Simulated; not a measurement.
Input of a run:

The input input.yaml:

```yaml
crystal:
  lattice:
    - [2.850347435, 0.0, 0.0]
    - [0.0, 2.850347435, 0.0]
    - [0.0, 0.0, 3.861]
  atoms:
    - { symbol: Ir, position: [0.0, 0.0, 0.0] }
    - { symbol: Nb, position: [0.5, 0.5, 0.5] }
hamiltonian:
  xc: pbe
  pseudopotentials: { kind: paw }
kpoints:
  mp_grid: { grid: [8, 8, 6] }
scf:
  occupations: { method: fermi_dirac, width: 0.05 }
output:
  forces: true
  stress: true
elastic:
  mode: relaxed_ion
  stencil: two_point
```

Potentials or basis: built-in PAW.

Command:

```sh
$ dft run input.yaml --threads 2 --pin off --max-ram 5632MiB --backend cpu --events-out ev --progress --plain --runs-dir out
```

Task: Predict the Voigt bulk modulus.

Result: 285 GPa.

Task: Estimate the band gap on the k mesh.

Result: None (metal or under the smearing width).

Elastic tensor in Voigt notation (GPa, in the Cartesian axes of the cell as first typed):
```
407 191 231   0   0   0
191 407 231   0   0   0
230 230 449   0   0   0
  0   0   0 119   0   0
  0   0   0   0 119   0
  0   0   0   0   0  30
```

Caveat: the cell is more than 3 GPa from zero pressure, which shifts response properties; elastic constants of metals need much finer meshes, so these are rough. The run has no spin-orbit coupling, so splittings on Ir are missing.

Run time: the PBE elastic-constant run behind this (2 atoms in its input) took 13 s of wall time on 2 threads of Arm Neoverse V1, with a peak memory of 0.37 GiB. The host was shared, and the program was a development build.
